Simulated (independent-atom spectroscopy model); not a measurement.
Calculated for a thin film: kinematic factor at the mean atomic weight, Rutherford cross section in the laboratory frame with L'Ecuyer screening, area = atoms × cross section. Energy loss, isotope splitting and nuclear resonances are left out, resolution is ideal, and atoms about as light as the ion give no peak. Conditions: 0.1 MeV ¹H ions, scattering angle 170°.

**Question.** Which composition gives this spectrum?

```csv
energy (keV),relative intensity
81.0,5.9
89.3,20.9
95.5,100.0
```

In this model the signal per atom, relative to the largest, is 0.0590 for the peak at 81.0, 0.209 for the peak at 89.3, 1.00 for the peak at 95.5.

A. Sr₂Cl₂F₃
B. SrClF
C. Sr₂Cl₃F
D. Sr₂Cl₂F

**Answer.** B. Assignments: 81.0 F, 89.3 Cl, 95.5 Sr. Intensity over signal per atom gives F 5.9/0.0590 ≈ 100, Cl 20.9/0.209 ≈ 100, Sr 100.0/1.00 ≈ 100, in the ratio 1 : 1 : 1.
